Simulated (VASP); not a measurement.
Crystal: YSb.

```
Sb Y
1.0
     0.00000    3.09500    3.09500
     3.09500    0.00000    3.09500
     3.09500    3.09500    0.00000
Sb Y
1 1
Direct
  0.00000 0.00000 0.00000
  0.50000 0.50000 0.50000
```

* Program: VASP 6.6.1
* Task: relaxation of cell and atoms
* Functional: revPBE
* Potentials or basis: VASP PAW PBE potentials, release 64 (Sb, Y_sv)
* Cutoff: 600 eV
* k mesh: 8 × 8 × 8
* Occupations: fermi-dirac, width 0.05 eV
* Spin: no spin polarisation

At the start: pressure 1.7 GPa; volume 29.65 Å³/atom.

Question: Where does the relaxation end?

Answer: Over 3 steps the energy falls by 4.2 meV/atom and the volume is 30.48 Å³/atom (+2.8 %); space group Fm-3m (No. 225, to 0.05 Å).

Step by step:
```tsv
step	energy change (eV)	largest force (eV/Å)	pressure (GPa)	volume (Å³)
1	0.0000	0.0000	1.66	59.29
2	-0.0054	0.0000	-0.91	61.98
3	-0.0084	0.0000	0.00	60.95
```

Final structure:
```
CELL_PARAMETERS angstrom
0.00000 3.12355 3.12355
3.12355 0.00000 3.12355
3.12355 3.12355 0.00000
ATOMIC_POSITIONS crystal
Sb 0.00000 0.00000 0.00000
Y 0.50000 0.50000 0.50000
```

Caveat: the PAW data sets were made with another functional, which shifts forces and pressure a little.

The revPBE cell relaxation behind this (2 atoms in its input) took 50 s (wall time) on one MPI rank of AMD EPYC 9R45 (Zen 5). Command: `mpirun -np 1 vasp_std > vasp.out`. The host was shared, so the time is rough.
